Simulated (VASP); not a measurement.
# Ge2Pt (Pnnm) in VASP: core levels with RPBE+D4

Aim: the core levels of Ge2Pt with RPBE+D4.

All numbers are computed with VASP 6.6.1; they aren't measurements. Logs are shortened: lines on timing, memory, paths and dates and some standing lists are left out, and cuts for length are marked.

## (1) The undisturbed crystal

Symmetry: Pnnm, No. 58, orthorhombic system. Conventional cell: a = 5.779 Å, b = 6.197 Å, c = 2.914 Å, α = 90.00°, β = 90.00°, γ = 90.00°. Pt (site symmetry 2/m) is surrounded by 6 Ge at 2.52 Å. Around Ge (site symmetry m) lie 1 Ge at 2.50 Å and 3 Pt at 2.52 Å.

## (2) Core levels, RPBE+D4 (cell strained at random at fixed volume)

Input file INCAR:

```
SYSTEM = Ge2Pt
PREC = Accurate
ENCUT = 520
EDIFF = 1E-6
ISMEAR = 0
SIGMA = 0.1
LREAL = .FALSE.
LASPH = .TRUE.
NELM = 80
ALGO = Fast
ISIF = 2
LWAVE = .FALSE.
LCHARG = .FALSE.
GGA = RP
IVDW = 13
ICORELEVEL = 1
```

Input file KPOINTS:

```
Automatic mesh
0
G
  5 5 9
  0 0 0
```

Input file POSCAR:

```
Ge2Pt
1.0
    5.7424610000      0.0989120000      0.0487740000
    0.1060670000      6.1532320000     -0.0473420000
    0.0245940000     -0.0222620000      2.9546650000
Pt Ge
2 4
Direct
    0.5000000000      0.5000000000      0.5000000000
    0.0000000000      0.0000000000      0.0000000000
    0.6700000000      0.8750000000      0.5000000000
    0.3300000000      0.1250000000      0.5000000000
    0.8300000000      0.3750000000      0.0000000000
    0.1700000000      0.6250000000      0.0000000000
```

Potentials or basis: VASP PAW PBE potentials, release 54 (Pt, Ge_d).

Command:

```
> cat potpaw_PBE.54/Pt/POTCAR potpaw_PBE.54/Ge_d/POTCAR > POTCAR
> mpirun -np 1 vasp_std > vasp.out
```

OUTCAR:

```text
SYSTEM = Ge2Pt
   PREC = Accurate
   ENCUT = 520
   EDIFF = 1E-6
   ISMEAR = 0
   LREAL = .FALSE.
   LASPH = .TRUE.
   NELM = 80
   ISIF = 2
   GGA = RP
   IVDW = 13

 ion  position               nearest neighbor table
   1  0.500  0.500  0.500-   6 2.48   5 2.48   5 2.53   6 2.53   3 2.54   4 2.54
   2  0.000  0.000  0.000-   5 2.47   6 2.47   3 2.53   4 2.53   3 2.55   4 2.55
   3  0.670  0.875  0.500-   4 2.44   2 2.53   1 2.54   2 2.55
   4  0.330  0.125  0.500-   3 2.44   2 2.53   1 2.54   2 2.55
   5  0.830  0.375  0.000-   2 2.47   1 2.48   6 2.53   1 2.53
   6  0.170  0.625  0.000-   2 2.47   1 2.48   5 2.53   1 2.53

  LATTYP: Found a triclinic cell.
 ALAT       =     6.7866333674
 B/A-ratio  =     1.2614834618
 C/A-ratio  =     0.4353927873
 COS(alpha) =     0.0003512075
 COS(beta)  =     0.4217166460
 COS(gamma) =     0.6729563896

  Lattice vectors:

 A1 = (  -0.1306610000,  -6.1309700000,  -2.9073230000)
 A2 = (  -5.8485280000,  -6.2521440000,  -0.0014320000)
 A3 = (  -0.0245940000,   0.0222620000,  -2.9546650000)

Analysis of symmetry for initial positions (statically):
=====================================================================
 Subroutine PRICEL returns:
 Original cell was already a primitive cell.

 Routine SETGRP: Setting up the symmetry group for a
 triclinic supercell.

 Subroutine GETGRP returns: Found  2 space group operations
 (whereof  2 operations were pure point group operations)
 out of a pool of  2 trial point group operations.

The static configuration has the point symmetry S_2 .

Analysis of symmetry for dynamics (positions and initial velocities):
=====================================================================
 Subroutine PRICEL returns:
 Original cell was already a primitive cell.

 Routine SETGRP: Setting up the symmetry group for a
 triclinic supercell.

 Subroutine GETGRP returns: Found  2 space group operations
 (whereof  2 operations were pure point group operations)
 out of a pool of  2 trial point group operations.

The dynamic configuration has the point symmetry S_2 .

 Subroutine INISYM returns: Found  2 space group operations
 (whereof  2 operations are pure point group operations),
 and found     1 'primitive' translations

----------------------------------------------------------------------------------------

[... 119 lines left out ...]
     AMIX     =   0.40;   BMIX     =  1.00
     AMIX_MAG =   1.60;   BMIX_MAG =  1.00
  volume/ion in A,a.u.               =      17.39       117.37
  Fermi-wavevector in a.u.,A,eV,Ry     =   1.472894  2.783366 29.516699  2.169416
  Thomas-Fermi vector in A             =   2.587853
   LORBIT       =      0    0 simple, 1 ext, 2 COOP (PROOUT), +10 PAW based schemes
   GGA     = RP    functional components
   LHFCALC =     F    Hartree Fock is set to
   AEXX    =    0.0000 exact exchange contribution
   IVDW    =    13    specifies the selected vdW correction
   LEPSILON=     F    determine dielectric tensor
   LRPA    =     F    only Hartree local field effects (RPA)
 non-spin polarized calculation
 RMM-DIIS sequential band-by-band and
 Gauss-broadening in eV      SIGMA  =   0.10
  energy-cutoff  :      520.00
  volume of cell :      104.36
 maximum number of plane-waves:      2834
 NGX is ok and might be reduce to    48
   NGX = 21   NGY = 23   NGZ = 11

 number of electron      76.0000027 magnetization

 Free energy of the ion-electron system (eV)
  ---------------------------------------------------
  ext. energy  EPLUGINS =         0.00000000
  ---------------------------------------------------
  free energy    TOTEN  =       -29.26090780 eV

  energy without entropy =      -29.24790081  energy(sigma->0) =      -29.25440430

 the core state eigenenergies are
   1-  1s -78390.6636  2s -13760.3495  2p -11920.6170  3s  -3224.2355  3p  -2688.7363
       3d  -2109.1063  4s   -684.5808  4p   -509.0296  4d   -296.1092  4f    -59.5284
       5s    -91.0734  5p    -45.2003
   2-  1s -78390.6310  2s -13760.3151  2p -11920.5827  3s  -3224.2004  3p  -2688.7012
       3d  -2109.0712  4s   -684.5446  4p   -508.9932  4d   -296.0726  4f    -59.4916
       5s    -91.0346  5p    -45.1609
   3-  1s -10946.8642  2s  -1358.6369  2p  -1185.5020  3s   -155.6503  3p   -102.7823

   4-  1s -10946.8642  2s  -1358.6369  2p  -1185.5020  3s   -155.6503  3p   -102.7823

   5-  1s -10946.8055  2s  -1358.5832  2p  -1185.4475  3s   -155.6064  3p   -102.7388

   6-  1s -10946.8055  2s  -1358.5832  2p  -1185.4475  3s   -155.6064  3p   -102.7388

 E-fermi :   8.1252     XC(G=0): -11.7601

 val. band max:        8.1154324394   @ k =  -0.4000   0.4000   0.2222
 cond. band min:       8.1342051875   @ k =  -0.4000   0.0000   0.2222
 fundamental gap:      0.0187727481
 Fermi energy:         8.1251554940

 k-point     1 :       0.0000    0.0000    0.0000
  band No.  band energies     occupation
      1     -16.6157      2.00000
      2     -16.5523      2.00000
      3     -16.5222      2.00000
      4     -16.5016      2.00000
      5     -16.4954      2.00000
      6     -16.4868      2.00000
[... 1141 lines left out ...]
     44      13.0263      0.00000
     45      14.8141      0.00000

 [... further k-points ...]

------------------------ aborting loop because EDIFF is reached ----------------------------------------

  DFT-D4 for vdW energy calculation

  Edisp (eV):   -5.67284

  FORCE on cell =-STRESS in cart. coord.  units (eV):
  Direction    XX          YY          ZZ          XY          YZ          ZX
  --------------------------------------------------------------------------------------
  -------------------------------------------------------------------------------------
  Total       1.93512     0.65554    -0.12748    -2.80075     0.24733    -1.32619
  in kB      29.70940    10.06429    -1.95713   -42.99928     3.79721   -20.36071
  external pressure =       12.61 kB  Pullay stress =        0.00 kB

 VOLUME and BASIS-vectors are now :
 -----------------------------------------------------------------------------
  energy-cutoff  :      520.00
  volume of cell :      104.36
      direct lattice vectors                 reciprocal lattice vectors
     5.742461000  0.098912000  0.048774000     0.174205794 -0.003014222 -0.001472763
     0.106067000  6.153232000 -0.047342000    -0.002810891  0.162574277  0.001248317
     0.024594000 -0.022262000  2.954665000    -0.002920733  0.002654652  0.338492157

 POSITION                                       TOTAL-FORCE (eV/Angst)
 -----------------------------------------------------------------------------------
      2.93656      3.11494      1.47805         0.000000     -0.000000      0.000000
      0.00000      0.00000      0.00000         0.000000     -0.000000      0.000000
      3.95255      5.43922      1.46859         0.029608     -0.322064      0.053327
      1.92057      0.79066      1.48751        -0.029608      0.322064     -0.053327
      4.80602      2.38956      0.02273         0.526050      0.105251     -0.110726
      1.04251      3.86259     -0.02130        -0.526050     -0.105251      0.110726
 -----------------------------------------------------------------------------------
    total drift:                                0.000000      0.000000      0.000000

  FREE ENERGIE OF THE ION-ELECTRON SYSTEM (eV)
  ---------------------------------------------------
  free  energy   TOTEN  =       -34.9337448934 eV

  energy  without entropy=      -34.9207379007  energy(sigma->0) =      -34.92724140
```

OSZICAR:

```text
N       E                     dE             d eps       ncg     rms          rms(c)
DAV:   1     0.878260882928E+03    0.87826E+03   -0.34998E+04 12968   0.454E+03
DAV:   2     0.129967399078E+03   -0.74829E+03   -0.72698E+03 10170   0.106E+03
DAV:   3    -0.190935023686E+02   -0.14906E+03   -0.14364E+03 10647   0.242E+02
DAV:   4    -0.302736383637E+02   -0.11180E+02   -0.10956E+02 12267   0.727E+01
DAV:   5    -0.305634361267E+02   -0.28980E+00   -0.28913E+00 11538   0.127E+01    0.148E+01
RMM:   6    -0.297387727656E+02    0.82466E+00   -0.73098E+00 12912   0.977E+00    0.848E+00
RMM:   7    -0.293079097309E+02    0.43086E+00   -0.99633E-01 13079   0.514E+00    0.415E+00
RMM:   8    -0.292703506236E+02    0.37559E-01   -0.13917E-01 13289   0.213E+00    0.942E-01
RMM:   9    -0.292603038794E+02    0.10047E-01   -0.42790E-02 15178   0.123E+00    0.267E-01
RMM:  10    -0.292606481429E+02   -0.34426E-03   -0.91461E-03 15418   0.422E-01    0.204E-01
RMM:  11    -0.292607965843E+02   -0.14844E-03   -0.17438E-03 13721   0.276E-01    0.821E-02
RMM:  12    -0.292609018024E+02   -0.10522E-03   -0.63094E-04 15964   0.108E-01    0.186E-02
RMM:  13    -0.292609071472E+02   -0.53448E-05   -0.11192E-04 14100   0.594E-02    0.148E-02
RMM:  14    -0.292609085653E+02   -0.14181E-05   -0.22612E-05 13101   0.194E-02    0.923E-03
RMM:  15    -0.292609077998E+02    0.76548E-06   -0.45588E-06  9377   0.142E-02
   1 F= -.34933745E+02 E0= -.34927241E+02  d E =-.130070E-01
```

It took 4.9 min on 1 thread of Intel Xeon 6975P-C (Granite Rapids), shared host; peak memory 0.53 GiB.

What came out:

- Free energy: -34.9337 eV
- Pressure: 1.3 GPa
- Largest force: 0.548 eV/Å
- Band gap on the k mesh: none (metal or under the smearing width)
- Dispersion energy per atom: -0.945 eV

Forces on the atoms (eV/Å):
```
Pt   0.000  0.000  0.000
Pt   0.000  0.000  0.000
Ge   0.030 -0.322  0.053
Ge  -0.030  0.322 -0.053
Ge   0.526  0.105 -0.111
Ge  -0.526 -0.105  0.111
```

Stress tensor (GPa, compression positive):
```
 2.97 -4.30 -2.04
-4.30  1.01  0.38
-2.04  0.38 -0.20
```

Levels at points of the mesh, in eV from the Fermi level:
```tsv
k point	band 34	band 35	band 36	band 37	band 38	band 39	band 40	band 41	band 42	band 43
(0.00, 0.00, 0.00)	-2.59	-2.52	-2.51	-2.30	-2.05	1.60	3.95	5.29	5.81	6.08
```

Core levels (eV, on the scale of the bands):
| atom | levels |
| --- | --- |
| 1 Pt | 1s -78390.7, 2s -13760.3, 2p -11920.6, 3s -3224.2, 3p -2688.7, 3d -2109.1, 4s -684.6, 4p -509.0, 4d -296.1, 4f -59.5, 5s -91.1, 5p -45.2 |
| 2 Pt | 1s -78390.6, 2s -13760.3, 2p -11920.6, 3s -3224.2, 3p -2688.7, 3d -2109.1, 4s -684.5, 4p -509.0, 4d -296.1, 4f -59.5, 5s -91.0, 5p -45.2 |
| 3 Ge | 1s -10946.9, 2s -1358.6, 2p -1185.5, 3s -155.7, 3p -102.8 |
| 4 Ge | 1s -10946.9, 2s -1358.6, 2p -1185.5, 3s -155.7, 3p -102.8 |
| 5 Ge | 1s -10946.8, 2s -1358.6, 2p -1185.4, 3s -155.6, 3p -102.7 |
| 6 Ge | 1s -10946.8, 2s -1358.6, 2p -1185.4, 3s -155.6, 3p -102.7 |

Caveat: the PAW data sets were made with another functional, which shifts forces and pressure a little; pairwise dispersion overbinds metals, which lowers pressure and volume. Spin-orbit coupling is left out, which matters for the levels of Pt.
